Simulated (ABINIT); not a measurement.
Runs of ABINIT 10.8.3 (patched build) on TiPt. Symmetry: Pm-3m, No. 221, cubic system. Conventional cell: a = 3.192 Å, b = 3.192 Å, c = 3.192 Å, α = 90.00°, β = 90.00°, γ = 90.00°. Pt (site symmetry m-3m) is surrounded by 8 Ti at 2.76 Å. Around Ti (site symmetry m-3m) lie 8 Pt at 2.76 Å. 

```tsv
level	gap on the mesh (eV)	pressure (GPa)
r2SCAN	none	-5.5
SCAN	none	-8.1
LDA	none	-13.1
PBEsol	none	-8.6
BLYP	none	(a)
AM05	none	(b)
```

Alike in all rows: task band structure; potentials or basis JTH PAW PBE v2.0; no spin polarisation; cell as given; k mesh 8 × 8 × 8; cutoff (eV) 517; smearing fermi-dirac 0.05 eV.

**Question.** Estimate the missing entries.

**Answer.** (a) 5.7; (b) -9.3.

Caveats: the PAW data sets were made with another functional, which shifts forces and pressure a little; spin-orbit coupling is left out, which moves the levels of the heavy elements.

A k mesh can miss the band edges, and the runs leave out spin-orbit coupling on Pt.

A gap of «none» marks a metal or a gap under the smearing width.

Runs at the PBE level aren't shown here.

Wall times with 2 atoms in the input: AM05 band structure, 49 s; PBEsol band structure, 54 s; LDA band structure, 58 s; BLYP band structure, 69 s; SCAN band structure, 1.7 min; r2SCAN band structure, 1.8 min. They ran on one thread of Intel Xeon 6975P-C (Granite Rapids). Each time covers all that its run computed. The hosts were shared with other jobs.
